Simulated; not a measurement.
# NbP under changes of volume

One of the cells (16.103 Å³/atom); the others are scaled copies at fixed shape and fractional positions:

```xyz
4
Lattice="-1.6749 1.6749 5.7401 1.6749 -1.6749 5.7401 1.6749 1.6749 -5.7401" Properties=species:S:1:pos:R:3 pbc="T T T"
Nb    1.6749    0.0000    2.8687
Nb    0.0000    0.0000    5.7387
P     0.0000    1.6749    3.8200
P     0.0000    0.0000    0.9500
```

The cell is a database's computed one.

- Program: an electronic-structure code
- Functional: r2SCAN
- Potentials or basis: all-electron LAPW, scalar-relativistic
- Cutoff: 207 eV (chosen from the basis error)
- Basis error allowed: 0.002 eV/atom
- k mesh: 11 × 11 × 11
- Occupations: fermi-dirac, width 0.05 eV
- Spin: no spin polarisation

```tsv
volume (Å³/atom)	energy over the lowest point (meV/atom)	pressure (GPa)	largest force (eV/Å)
15.137	28.12	11.7	0.020
15.459	?	?	?
15.781	0.57	2.3	0.004
16.103	0.00	-1.7	0.003
16.425	7.05	-5.3	0.009
16.747	20.94	-8.5	0.015
17.069	41.01	-11.4	0.020
```

What does the run at 15.459 Å³/atom give?

Energy over the lowest point 9.64 meV/atom; pressure 6.8 GPa; largest force 0.012 eV/Å.

Worked out: A Birch-Murnaghan fit of order 3 (a polynomial in V^(-2/3)) to the other rows has its minimum at 15.96 Å³/atom with B0 = V·E''(V) = 197 GPa and B' = 4.3 at fixed shape and positions, which overstates the stiffness. It gives 9.63 meV/atom at 15.459 Å³/atom, against the run's 9.64, and -dE/dV = 6.8 GPa, against 6.8.

Energies are extrapolated to zero smearing.

The runs don't all hold the same shells in valence.

Cost: 7 timed runs behind this (r2SCAN single point; inputs of 4 atoms) took 77 to 97 s of wall time each (median 96 s), on 2 threads of Arm Neoverse V1. Launch command: `dft run input.yaml --threads 2 --pin off --max-ram 8192MiB --backend cpu --events-out ev --progress --plain --runs-dir out`. The hosts were shared, and the program was a development build.
